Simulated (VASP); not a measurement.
# GaSb: energy and pressure at two fixed cells

GaSb, R3m (no. 160), 2 atoms in the cell. MS-B86bl; PAW potentials Sb, Ga_d (PBE set).

The cell is changed on purpose: last atom moved by 0.05 Å along a1+a2+a3.

Second cell: the displaced cell, volume scaled by 1.03.

## Input

INCAR:
```
SYSTEM = GaSb
PREC     = Accurate       ! precision mode
ENCUT    = 900            ! plane-wave cutoff, eV
EDIFF    = 1E-8           ! SCF threshold, eV
ISMEAR   = 0              ! smearing method
SIGMA    = 0.02           ! smearing width, eV
LREAL    = .False.        ! projectors in reciprocal space
LASPH    = .True.         ! aspherical terms in the spheres
GGA_COMPAT= .False.      
ALGO     = Normal         ! electronic algorithm
NELM     = 150            ! most SCF steps
ISIF     = 2              ! what is computed and relaxed
LWAVE    = .False.        ! write WAVECAR
LCHARG   = .False.        ! write CHGCAR
METAGGA  = MSB86BL        ! meta-GGA
LMIXTAU  = .True.       
NBANDS   = 16             ! bands
KPAR     = 4            
ADDGRID  = .True.       
LMAXTAU  = 8             
```

KPOINTS:
```
Automatic mesh
0
Gamma
  10 10 10
  0 0 0
```

POSCAR.step1:
```
GaSb
1.0
    0.0000000000      3.0892890986      3.0892890986
    3.0892890986      0.0000000000      3.0892890986
    3.0892890986      3.0892890986      0.0000000000
Sb Ga
1 1
Direct
    0.7500000000      0.7500000000      0.7500000000
    0.0047184600      0.0047184600      0.0047184600
```

POSCAR.step2:
```
GaSb
1.0
    0.0000000000      3.0590000000      3.0590000000
    3.0590000000      0.0000000000      3.0590000000
    3.0590000000      3.0590000000      0.0000000000
Sb Ga
1 1
Direct
    0.7500000000      0.7500000000      0.7500000000
    0.0047184600      0.0047184600      0.0047184600
```

Commands (each step's output is kept before the next begins):
```
cat potpaw_PBE.64/Sb/POTCAR potpaw_PBE.64/Ga_d/POTCAR > POTCAR
cp POSCAR.step1 POSCAR
mpirun -np 4 vasp_std > vasp.out
rm WAVECAR CHG
cp POSCAR.step2 POSCAR
mpirun -np 4 vasp_std > vasp.out
```

## Result

- Energy of the cell in POSCAR.step1 less that of the cell in POSCAR.step2 (eV/atom): -0.0022
- Pressure on the cell in POSCAR.step2 (GPa): 1.3
- Gap of the cell in POSCAR.step2 on the mesh (eV): 0.06

POSCAR.step1 is the displaced cell, volume scaled by 1.03; POSCAR.step2 is the given cell with its last atom moved by 0.05 A along a1+a2+a3, and the other values belong to it.

Limits: Spin-orbit coupling is left out, and with elements this heavy it changes the gap; one atom is displaced by 0.05 Å on purpose; pressure, forces and gap belong to that cell (POSCAR.step2), and the energy difference is that of POSCAR.step1 less this one; the gap is that of the mesh's own k points, so odd and even meshes can disagree.

VASP 6.6.1 took 824 s on 4 cores (AMD EPYC 9R45 (Zen 5)), a shared host.
